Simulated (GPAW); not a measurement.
# GaP: single point with PBE

GaP:

```
Ga P
1.0
     3.78980    0.00000    0.00000
    -1.89490    3.28206    0.00000
     0.00000    0.00000    6.24734
Ga P
2 2
Direct
  0.33333 0.66667 0.00005
  0.66667 0.33333 0.50005
  0.33333 0.66667 0.37395
  0.66667 0.33333 0.87395
```

Measurements of this composition are mostly on another form, of space group No. 216.

The cell isn't the ideal one: volume scaled by 0.96.

```yaml
Program: GPAW 26.7.0
Task: single point
Functional: PBE
Potentials_or_basis: GPAW PAW data sets (gpaw-data 1.2.1)
Cutoff: 450 eV
Basis: pw
k_mesh: 7 × 7 × 4
Occupations: fermi-dirac, width 0.01 eV
Spin: no spin polarisation
Maxiter: 150
```

| Property | Result |
| --- | --- |
| Pressure | 9.0 GPa |
| Largest force | 0.030 eV/Å |
| Band gap on the k mesh | 1.52 eV, direct |

Forces on the atoms (eV/Å):
```
Ga   0.000  0.000  0.029
Ga   0.000  0.000  0.029
P    0.000  0.000 -0.030
P    0.000  0.000 -0.029
```

Stress tensor (GPa, compression positive):
```
9.01 0.00 0.00
0.00 9.01 0.00
0.00 0.00 8.92
```

Levels at points of the mesh, in eV from the valence-band top:
```tsv
k point	band 5	band 6	band 7	band 8	band 9	band 10	band 11	band 12
(0.00, 0.00, 0.00)	-1.31	-0.20	0.00	0.00	1.52	2.25	3.67	3.67
(0.00, 0.00, 0.50)	-0.74	-0.74	-0.74	-0.74	2.32	2.32	4.45	4.45
```

Run time: 15 s on 1 thread of Arm Neoverse V1, with other jobs on the host, peak memory 0.16 GiB.

Caveat: the cutoff is short for stress and forces, so pressures can be off by a GPa or more; an odd mesh through Γ misses points on the zone boundary, where band edges often lie.
